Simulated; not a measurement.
Runs of the program on TiH2. The structure is tetragonal, space group I4/mmm (No. 139). Conventional cell: a = 3.193 Å, b = 3.193 Å, c = 4.267 Å, α = 90.00°, β = 90.00°, γ = 90.00°. Ti (site symmetry 4/mmm) has 8 H at 1.92 Å as nearest neighbours. H (site symmetry -4m2) has 4 Ti at 1.92 Å and 2 H at 2.13 Å as nearest neighbours.

```csv
task,level,potentials or basis,spin,cell,k mesh,cutoff (eV),smearing,other keys,mesh quality,gap on the mesh (eV),pressure (GPa),moment (μB)
projected density of states,PBEsol+D3(BJ),JTH PAW,off,as given,12 × 12 × 12,1230,tetrahedron,scf.occupations.width = left out; scf.occupations.method = tetrahedron,not flagged,none,(b),-
phonons,PBE+D4,built-in PAW,off,as given,7 × 7 × 7,420,fermi-dirac 0.15 eV,-,coarse,none,-,-
ladder of functionals,RPBE+D4,built-in PAW earlier set,off,as given,12 × 12 × 12,1000,cold 0.025 eV,basis.ecutrho_ratio = 6,not flagged,none,-7.0,-
density of states,PBE,built-in PAW,off,volume scaled by 1.25,12 × 12 × 12,420,methfessel-paxton 0.05 eV,-,not flagged,none,-20.6,-
relaxation of cell and atoms,BLYP+D3(BJ),JTH PAW,"non-collinear, random start","relaxed from: atoms moved at random, drawn with an rms of 0.05 Å",8 × 8 × 9,1230,fermi-dirac 0.15 eV,-,not flagged,-,0.0,0.00
density of states,BLYP,built-in PAW,"non-collinear, ferromagnetic start",as given,12 × 12 × 12,420,tetrahedron,-,not flagged,none,3.7,0.00
single point,HSE03+D3(BJ)-ATM,PseudoDojo stringent (PBEsol files),off,as given,7 × 7 × 7,1143,methfessel-paxton 0.01 eV,-,coarse,none,(a),-
```

Question: Fill in the values left out.

Answer: (a) -11.1; (b) -10.6.

Caveats: some runs use coarse meshes; pairwise dispersion overbinds metals, which lowers pressure and volume (some runs); with tetrahedron occupations forces and stress needn't match the slope of the energy (some runs); the PAW data sets come from PBE, with cores solved anew for the run's functional, which leaves a small shift of forces and pressure (some runs); the starting moments weren't kept (some runs); the plane-wave basis is chosen anew once the cell has moved, so the energies of steps on either side of that aren't comparable (some runs); the potentials were made for another functional, which shifts forces and pressure (some runs); the dispersion damping was fitted for another functional or another form of the correction (some runs).

A gap of «none» marks a metal or a gap under the smearing width.

Timing: 7 timed runs behind this needed 1.7 s to 6.9 min of wall time each (median 18 s), on 2 threads of AMD EPYC 9R45 (Zen 5) or Arm Neoverse V1. For example: PBE+D4 phonon run, 5.9 s; BLYP+D3(BJ) cell relaxation (3 atoms), 6.9 min. Launch command: `dft run input.yaml --threads 2 --pin off --max-ram 5120MiB --backend cpu --events-out ev --progress --plain --runs-dir out`. This isn't a like-for-like benchmark. The hosts were shared, and the program was a development build.
